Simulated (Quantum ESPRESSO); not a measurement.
NiO2 under changes of volume

One of the cells (10.348 Å³/atom); the others are scaled copies at fixed shape and fractional positions:

```
CELL_PARAMETERS angstrom
2.43770 -1.40705 0.00000
2.43770 1.40705 0.00000
-1.60732 0.00000 4.52531
ATOMIC_POSITIONS crystal
Ni 0.00000 0.00000 0.00000
O 0.26200 0.26200 0.76900
O 0.73800 0.73800 0.23100
```

| Quantity | Value |
| --- | --- |
| Program | Quantum ESPRESSO 7.5 |
| Functional | LDA |
| Potentials or basis | GBRV 1.5 LDA |
| Cutoff | 612 eV |
| Density cutoff | 4898 eV |
| k mesh | 9 × 9 × 5 |
| Occupations | fermi-dirac, width 0.05 eV |
| Spin | collinear spin, ferromagnetic start |
| Starting moments | [1.0, 0.0, 0.0] μB |

| volume (Å³/atom) | energy over the lowest point (meV/atom) | pressure (GPa) | gap on the mesh (eV) | largest force (eV/Å) |
| --- | --- | --- | --- | --- |
| 9.727 | 0.00 | -13.7 | 0.86 | 1.771 |
| 9.934 | 19.66 | -17.3 | 0.84 | 1.992 |
| 10.141 | 43.79 | -20.5 | 0.82 | 2.193 |
| 10.348 | 71.81 | -23.4 | 0.80 | 2.377 |
| 10.555 | 103.25 | -25.8 | 0.78 | 2.544 |
| 10.762 | 137.70 | -28.0 | 0.76 | 2.696 |
| 10.969 | ? | ? | ? | ? |

**Question.** What does the run at 10.969 Å³/atom give?

**Answer.** Energy over the lowest point 174.75 meV/atom; pressure -29.8 GPa; gap on the mesh 0.74 eV; largest force 2.834 eV/Å.

Worked out: A Birch-Murnaghan fit of order 3 (a polynomial in V^(-2/3)) to the other rows has no minimum within the range. It gives 174.76 meV/atom at 10.969 Å³/atom, against the run's 174.75, and -dE/dV = -29.6 GPa, against -29.8. A straight line through the other rows of the gap, of slope -0.989 eV per unit of ln V, extrapolates to 0.74 eV, against the run's 0.74.

Energies are extrapolated to zero smearing.

Caveats: an odd mesh through Γ misses points on the zone boundary, where band edges often lie; forces of over 1 eV/Å show positions far from the minimum, so gaps and moduli don't describe the material at rest.

Run times: 7 timed runs behind this (LDA single point; inputs of 3 atoms) needed 2 to 2.2 min of wall time each (median 2 min), on 2 MPI ranks of Arm Neoverse N1. Launch command: `OMP_NUM_THREADS=1 mpirun -n 2 pw.x -nk 2 -in pw.in > pw.out`. The hosts were shared, so the times are rough.
